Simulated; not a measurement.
MgCu2:

```
Cu Mg
1.0
     0.00000    3.51050    3.51050
     3.51050    0.00000    3.51050
     3.51050    3.51050    0.00000
Cu Mg
4 2
Cartesian
  2.6329 0.8776 2.6329
  2.6329 2.6329 0.8776
  0.8776 2.6329 2.6329
  0.8776 0.8776 0.8776
  5.2657 5.2657 5.2657
  3.5105 3.5105 3.5105
```

- Program: an electronic-structure code
- Task: single point
- Functional: PBEsol
- Potentials or basis: built-in PAW
- Cutoff: 420 eV (not typed: the program's choice for these potentials)
- k mesh: 7 × 7 × 7
- Occupations: fermi-dirac, width 0.05 eV
- Spin: no spin polarisation

On this cell: pressure -3.4 GPa; largest force zero by symmetry; band gap on the k mesh none (metal or under the smearing width).

The same run follows on a disturbed copy (atoms moved at random, drawn with an rms of 0.05 Å):

```xyz
6
Lattice="0.0000 3.5105 3.5105 3.5105 0.0000 3.5105 3.5105 3.5105 0.0000" Properties=species:S:1:pos:R:3 pbc="T T T"
Cu    2.6041    0.8728    2.6682
Cu    2.6064    2.6891    0.8772
Cu    0.8685    2.6563    2.6286
Cu    0.8808    0.8205    0.8715
Mg    5.2569    5.3186    5.2552
Mg    3.5519    3.4575    3.5059
```

Task: What does the disturbed cell give?

Result: The energy (extrapolated to zero smearing) moves by +8.8 meV/atom; pressure -3.1 GPa; largest force 0.540 eV/Å; band gap on the k mesh none (metal or under the smearing width).

Forces in eV/Å, atoms in the order of the input:
```
Cu   0.000  0.241 -0.328
Cu  -0.082 -0.485  0.186
Cu   0.039 -0.223 -0.124
Cu   0.188  0.469  0.190
Mg   0.054 -0.250  0.044
Mg  -0.198  0.247  0.033
```

Stress tensor (GPa, compression positive):
```
-3.11  0.02 -0.31
 0.02 -3.07  0.09
-0.31  0.09 -3.03
```

Caveats: the PAW data sets come from PBE, with cores solved anew for the run's functional, which leaves a small shift of forces and pressure.

Of two timed runs behind this (PBEsol single point; inputs of 6 atoms), the shorter took 2.5 s of wall time and the longer 42 s, on 2 threads of Intel Xeon Platinum 8375C (Ice Lake). Launch command: `dft run input.yaml --threads 2 --pin off --max-ram 5632MiB --backend cpu --events-out ev --progress --plain --runs-dir out`. The hosts were shared, so the times are rough. The program was a development build.
